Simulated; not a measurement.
FeI2: elastic constants with LDA

The system is FeI2.

```
CELL_PARAMETERS angstrom
4.04000 0.00000 0.00000
-2.02000 3.49874 0.00000
0.00000 0.00000 6.75000
ATOMIC_POSITIONS crystal
I 0.66667 0.33333 0.75000
I 0.33333 0.66667 0.25000
Fe 0.00000 0.00000 0.00000
```

```json
{
  "Program": "unnamed code",
  "Task": "elastic constants",
  "Functional": "LDA",
  "Potentials or basis": "built-in PAW",
  "Cutoff": "420 eV (not typed: the program's choice for these potentials)",
  "k mesh": "6 × 6 × 3",
  "Occupations": "fermi-dirac, width 0.05 eV",
  "Spin": "collinear spin, ferromagnetic start",
  "Starting moments": "[0.0, 0.0, 3.0] μB",
  "Atoms under strain": "relaxed"
}
```

| Quantity | Value |
| --- | --- |
| Pressure | -2.6 GPa |
| Band gap on the k mesh | none (metal or under the smearing width) |
| Net moment | 4.00 μB per cell |
| Absolute moment | 4.00 μB per cell |
| Site moments | I +0.17; Fe +3.37 μB |
| Voigt bulk modulus | 12 GPa |

Stress tensor (GPa, compression positive):
```
-3.45  0.00  0.00
 0.00 -3.45  0.00
 0.00  0.00 -0.90
```

Levels at points of the mesh, in eV from the Fermi level:
Spin up:
| k point | band 25 | band 26 | band 27 | band 28 | band 29 | band 30 |
| --- | --- | --- | --- | --- | --- | --- |
| (0.00, 0.00, 0.00) | -1.17 | -0.33 | -0.33 | 2.77 | 3.63 | 5.71 |
| (0.00, -0.50, 0.00) | -2.66 | -0.85 | -0.34 | 2.64 | 4.33 | 5.17 |
Spin down:
| k point | band 21 | band 22 | band 23 | band 24 | band 25 | band 26 |
| --- | --- | --- | --- | --- | --- | --- |
| (0.00, 0.00, 0.00) | -1.09 | -0.98 | -0.21 | -0.21 | 0.07 | 1.45 |
| (0.00, -0.50, 0.00) | -2.59 | -2.46 | -0.30 | 0.09 | 0.17 | 1.23 |

Elastic tensor in Voigt notation (GPa, in the Cartesian axes of the cell as first typed):
```
42  9 -1  0  0  0
 9 42 -1  0  0  0
 1  1  5  0  0  0
 0  0  0  3  0  0
 0  0  0  0  3  0
 0  0  0  0  0 16
```

It took 39 s on 2 threads of AMD EPYC 9R45 96-Core Processor (Zen 5), with other jobs on the host, peak memory 0.58 GiB.

Caveat: elastic constants of metals need much finer meshes, so these are rough; semilocal functionals often make such compounds metallic where correlation or magnetic order opens a gap, which also shifts bond lengths; the PAW data sets come from PBE, with cores solved anew for the run's functional, which leaves a small shift of forces and pressure. Spin-orbit coupling is left out, which matters for the levels of I.
